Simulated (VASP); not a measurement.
**Ti2Sn under changes of volume**

One of the cells (17.183 Å³/atom); the others are scaled copies at fixed shape and fractional positions:

```xyz
6
Lattice="4.6495 0.0000 0.0000 -2.3248 4.0266 0.0000 0.0000 0.0000 5.5068" Properties=species:S:1:pos:R:3 pbc="T T T"
Sn    2.3248    1.3422    4.1301
Sn    0.0000    2.6844    1.3767
Ti    0.0000    0.0000    2.7534
Ti    0.0000    0.0000    0.0000
Ti    2.3248    1.3422    1.3767
Ti    0.0000    2.6844    4.1301
```

* Program: VASP 6.6.1
* Functional: LDA
* Potentials or basis: VASP PAW LDA potentials, release 64 (Sn_d, Ti_sv)
* Cutoff: 520 eV
* k mesh: 6 × 6 × 4
* Occupations: gaussian, width 0.02 eV
* Spin: no spin polarisation

```tsv
volume (Å³/atom)	energy over the lowest point (meV/atom)	pressure (GPa)
16.495	?	?
16.839	3.17	2.8
17.183	0.00	0.0
17.526	2.59	-2.5
17.870	10.39	-4.8
```

**Question.** What does the run at 16.495 Å³/atom give?

**Answer.** Energy over the lowest point 12.75 meV/atom; pressure 6.0 GPa.

Worked out: A Birch-Murnaghan fit of order 2 (a polynomial in V^(-2/3)) to the other rows has its minimum at 17.19 Å³/atom with B0 = V·E''(V) = 134 GPa at fixed shape and positions, which overstates the stiffness. It gives 12.71 meV/atom at 16.495 Å³/atom, against the run's 12.75, and -dE/dV = 6.0 GPa, against 6.0.

Energies are extrapolated to zero smearing.

Time and hardware: 5 timed runs behind this (LDA equation of state; inputs of 6 atoms) needed 55 to 78 s of wall time each (median 65 s), on 2 MPI ranks of Intel Xeon Platinum 8259CL (Skylake/Cascade Lake). Launch command: `mpirun -np 2 vasp_std > vasp.out`. The hosts were shared with other jobs, which can slow a run.
